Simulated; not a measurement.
Input of a run:

The input input.yaml:

```yaml
crystal:
  lattice:
    - [3.9076679, 0.0, 0.0]
    - [-1.95383395, 3.38413967, 0.0]
    - [0.0, 0.0, 5.34241515]
  atoms:
    - { symbol: Pt, position: [0.3333333333, 0.6666666667, 0.99248566], spin: 0.35 }
    - { symbol: Se, position: [0.6666666667, 0.3333333333, 0.75489867] }
    - { symbol: Te, position: [0.0, 0.0, 0.25261467] }
hamiltonian:
  xc: lda
  pseudopotentials: { kind: paw }
  hubbard: { sites: [{ species: Pt, l: d, u_eff: 8.0 }] }
magnetization:
  spin_polarized: true
kpoints:
  mp_grid: { grid: [6, 6, 4] }
scf:
  occupations: { method: gaussian, width: 0.05 }
output:
  forces: true
  stress: true
  eigenvalues: true
```

Potentials or basis: built-in PAW.

Launch:

```console
$ dft run input.yaml --threads 2 --pin off --max-ram 5632MiB --backend cpu --events-out ev --progress --plain --runs-dir out
```

Task: What does it give for the pressure?

Result: -3.9 GPa.

Task: Estimate the net moment.

Result: 0.00 μB per cell.

Stress tensor (GPa, compression positive):
```
-3.16  0.00  0.00
 0.00 -3.16  0.00
 0.00  0.00 -5.40
```

Caveat: the magnetic or orbital state may not be the lowest; the PAW data sets come from PBE, with cores solved anew for the run's functional, which leaves a small shift of forces and pressure; the starting moments weren't kept. The state reached can hang on the start; a lower one may exist.

The LDA+U single point behind this (3 atoms in its input) took 19 s on 2 threads of Intel Xeon Platinum 8259CL (Skylake/Cascade Lake), with a peak memory of 0.49 GiB. The host was shared, so the time is rough. The program was a development build.
